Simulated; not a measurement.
## Random displacements in SiO2

Level of theory: DFT PBE, scalar-relativistic, plane waves, PAW. Settings: plane waves to 420 eV, k-mesh 6×6×4 (Γ-centred), Gaussian smearing 0.05 eV. No spin polarisation. Energies are free energies at this smearing, counted from the undisturbed cell; pressure is positive in compression.

Reference structure (relaxed at this level):

```
Si O
1.0
     4.34600   -2.50905    0.00010
     4.34600    2.50905    0.00010
     0.00012    0.00000    5.50735
Si O
3 6
Cartesian
  2.0698 -1.1943 0.9179
  4.3461 -0.1188 2.7538
  6.6223 -1.1943 4.5896
  3.6587 0.8267 3.8873
  5.4597 -1.0721 3.4561
  3.2324 -1.0721 2.0514
  1.8011 0.2470 0.2160
  5.0334 0.8267 1.6203
  6.8910 0.2470 5.2916
```

After a displacement of all atoms with no net shift and a strain of the cell, the run gives ΔE = 727.4 meV/atom; stress (xx, yy, zz, yz, xz, xy; compression positive) (51.51, 52.84, 68.52, 19.22, -41.26, -13.10) GPa; gap on the mesh 6.06 eV.

| atom | Fx (eV/Å) | Fy | Fz |
| --- | --- | --- | --- |
| Si1 | -1.048 | 12.075 | 8.891 |
| Si2 | -0.684 | -11.780 | -1.308 |
| Si3 | -12.769 | 1.798 | 3.001 |
| O4 | 5.598 | 3.935 | 2.088 |
| O5 | 3.967 | -1.955 | 3.482 |
| O6 | -1.089 | -1.508 | -0.025 |
| O7 | -0.291 | -0.926 | 1.931 |
| O8 | 2.253 | 5.990 | -7.651 |
| O9 | 4.064 | -7.629 | -10.409 |

Task: Which displacements (Å, in the unstrained cell) and strain were applied?

Result:
```
atom ux uy uz
 Si1   0.05  -0.12   0.02
 Si2   0.05   0.07   0.06
 Si3   0.11   0.02   0.03
  O4   0.00   0.07  -0.08
  O5  -0.04  -0.05  -0.06
  O6   0.00   0.07   0.03
  O7  -0.05  -0.04  -0.06
  O8  -0.05  -0.09   0.05
  O9  -0.08   0.07   0.00
```
Strain (Voigt, engineering shear): (-0.0833, -0.0432, -0.0436, -0.0211, 0.0857, 0.0149).

Cost: 1 run of about 0.46 core-minutes, on Arm Neoverse V1 (shared hosts).